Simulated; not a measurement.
**RbAl11O17: Electrostatic potentials at the Al nuclei**

Cell: a Materials Project structure (computed, not necessarily an observed phase), taken as it stands.

Space group P6_3/mmc (No. 194); a = 5.5927, c = 22.8382 Å, γ = 120.00°.

| site | Wyckoff | site symmetry | x | y | z |
| --- | --- | --- | --- | --- | --- |
| Rb | 2d | -6m2 | 0.6667 | 0.3333 | 0.2500 |
| Al3 | 12k | .m. | 0.8327 | 0.6653 | 0.3948 |
| Al5 | 4f | 3m. | 0.6667 | 0.3333 | 0.6749 |
| Al6 | 4f | 3m. | 0.6667 | 0.3333 | 0.5249 |
| Al8 | 2a | -3m. | 0.0000 | 0.0000 | 0.5000 |
| O25 | 12k | .m. | 0.8433 | 0.6865 | 0.5491 |
| O27 | 12k | .m. | 0.5014 | 0.4986 | 0.3565 |
| O29 | 2c | -6m2 | 0.6667 | 0.3333 | 0.7500 |
| O31 | 4e | 3m. | 0.0000 | 0.0000 | 0.6399 |
| O32 | 4f | 3m. | 0.6667 | 0.3333 | 0.4454 |

One atom of each set is listed.

Computed with an electronic-structure code: DFT, r2SCAN, plane waves and PAW, scalar-relativistic, 500 eV cutoff, Γ-centred 5×5×1 k-points, Fermi–Dirac smearing 0.02 eV.

The potential at a nucleus is that of all electrons and the other nuclei. A higher potential binds the core electrons more strongly, so differences between sites of one element are the initial-state part of core-level shifts.

(1) Rank the Al sites by the potential at the nucleus, lowest first, and give each against the lowest.
A. Al6: 4 O at 1.80–1.82 Å
B. Al5: 4 O at 1.71–1.78 Å
C. Al8: 6 O at 1.89 Å
D. Al3: 6 O at 1.80–2.03 Å

Answers

(1) B (0.00 V), D (1.07 V), C (1.39 V), A (1.70 V).

Run time: the run behind this (58 atoms in its input) took 2.5 min on one thread of Arm Neoverse V2. Launch command: `dft run input.yaml --threads 1 --pin off --max-ram 2560MiB --backend cpu --events-out ev --progress --plain --runs-dir out`. The host was shared with other jobs. The program was a development build.
